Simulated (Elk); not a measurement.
**PrPt3 (Pm-3m): Fourier components of the computed spin density**

```
CELL_PARAMETERS angstrom
4.19793 0.00000 0.00000
0.00000 4.19793 0.00000
0.00000 0.00000 4.19793
ATOMIC_POSITIONS crystal
Pr 0.00000 0.00000 0.00000
Pt 0.00000 0.50000 0.50000
Pt 0.50000 0.50000 0.00000
Pt 0.50000 0.00000 0.50000
```

Geometry: a structure from the Materials Project; nothing is relaxed.

Settings: LDA, 7×7×7 k mesh, Fermi–Dirac smearing of 0.05 eV. Elk is version 11.2.3 with local patches, all-electron APW+lo. Site moments are integrated in spheres about the atoms. Seed fields start moments on Pr1↑.

Site moments (μB): Pr1 1.60, Pt2 -0.08, Pt3 -0.08, Pt4 -0.08. Cell moment 1.42 μB.

F_M is the Fourier component of the spin density over the cell (no orbital part, no thermal factor), F_c that of the electron density; indices refer to the reciprocal vectors of the cell shown.

| h k l | equivalent reflections | sin θ/λ (1/Å) | size of F_M (μB/cell) | size of F_c (e/cell) |
| --- | --- | --- | --- | --- |
| 0 0 0 | 1 | 0.000 | 1.418 | 293.00 |
| 0 0 1 | 6 | 0.119 | 1.494 | 19.67 |
| 0 -1 1 | 12 | 0.168 | 1.278 | 19.37 |
| -1 -1 -1 | 8 | 0.206 | 0.973 | 243.43 |
| 0 0 -2 | 6 | 0.238 | 0.885 | 233.73 |
| -1 -2 0 | 24 | 0.266 | 0.877 | 17.96 |
| -2 1 1 | 24 | 0.292 | 0.787 | 17.48 |
| -2 2 0 | 12 | 0.337 | 0.601 | 206.77 |
| -2 1 -2 | 24 | 0.357 | 0.576 | 16.65 |
| -3 0 0 | 6 | 0.357 | 0.577 | 16.56 |
| 0 3 -1 | 24 | 0.377 | 0.519 | 16.42 |
| 3 -1 1 | 24 | 0.395 | 0.471 | 192.80 |
| 2 2 2 | 8 | 0.413 | 0.444 | 188.86 |
| 0 3 -2 | 24 | 0.429 | 0.380 | 15.61 |
| -3 1 2 | 48 | 0.446 | 0.356 | 15.37 |
| 4 0 0 | 6 | 0.476 | 0.322 | 175.46 |
| -1 0 4 | 24 | 0.491 | 0.276 | 14.70 |
| 2 -3 -2 | 24 | 0.491 | 0.286 | 14.67 |
| 0 3 -3 | 12 | 0.505 | 0.226 | 14.38 |
| 1 4 -1 | 24 | 0.505 | 0.251 | 14.47 |
| 1 -3 -3 | 24 | 0.519 | 0.231 | 167.11 |
| -4 0 2 | 24 | 0.533 | 0.211 | 164.67 |
| 4 1 -2 | 48 | 0.546 | 0.187 | 13.86 |
| -3 2 3 | 24 | 0.559 | 0.192 | 13.67 |
| -2 4 2 | 24 | 0.583 | 0.164 | 155.81 |
| 0 -3 4 | 24 | 0.596 | 0.113 | 13.34 |

Elk makes no search for lower states. Without U a semilocal functional puts the f levels too near the Fermi level, which can change moments and the order of magnetic states; site and cell moments are spin moments. Spin–orbit coupling is left out although heavy atoms are present. With open f shells a run can end in a state that isn't the lowest. The state reached may lie above the lowest one, so it isn't offered as the ground state. None of this fixes the real material's magnetic order: only patterns that fit the cell were computed, without spin fluctuations and on one mesh and smearing, with a functional that can overstate moments.

The Elk run behind this (4 atoms in its input) took 3.1 min of wall time on 2 threads of Arm Neoverse V1. The command was `OMP_NUM_THREADS=2 elk`. The host was shared with other jobs.
